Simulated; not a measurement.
## Ba$_{2}$PbO$_{4}$: reading a single point

```
CELL_PARAMETERS angstrom
-2.17385 2.17385 6.73003
2.17385 -2.17385 6.73003
2.17385 2.17385 -6.73003
ATOMIC_POSITIONS crystal
O 0.00000 0.50000 0.50000
O 0.50000 0.00000 0.50000
Ba 0.35500 0.35500 0.00000
Ba 0.64500 0.64500 0.00000
Pb 0.00000 0.00000 0.00000
O 0.15500 0.15500 0.00000
O 0.84500 0.84500 0.00000
```

Level: r2SCAN, no spin polarisation; 500 eV; 8×8×8 Γ-centred mesh; fermi-dirac occupations (width 0.013 eV); the program, fixed geometry.

Q: Is the cell too large or too small?

A: The pressure is -0.8 GPa (compression positive), so with the atoms held at these fractions the cell would first shrink; the forces are large, so a full relaxation may end otherwise. The principal stresses -1.5, -1.5, 0.6 GPa differ, so its shape would change too.

Q: Where is the largest force?

A: The largest is on O6 (and as large on other atoms): 1.30 eV/Å, components (0.00, 0.00, 1.30). It makes 180° with the line to a nearest neighbour, Pb5 at 2.09 Å, pointing away from it.

Q: What do density and ELF say about some of the short contacts?

A: Pb–O at 2.09 Å: least valence density 0.73 e/Å³ and ELF 0.28 there. Ba–O at 2.69 Å: least valence density 0.21 e/Å³ and ELF 0.09 there, a closed-shell (ionic or weak) contact. Both are smooth PAW fields, read partly inside the augmentation spheres.

Q: Is there a gap, and of what kind?

A: The gap is 1.98 eV, indirect (the least direct gap found is 2.63 eV). A semilocal functional usually gives too small a gap.

Q: What is the character of the valence top and the conduction bottom?

A: Within 0.7 eV of the edges, the states project mainly on O p (94 %) below the gap and on O p (45 %) and Pb s (29 %) above it.

Origin: a database entry at a rescaled volume. Caveats: no spin-orbit coupling, which can shift this gap by tenths of an eV.

Time and hardware: the run behind this (7 atoms in its input) took 2.4 min (wall time) on one thread (processor not recorded). The program was a development build.
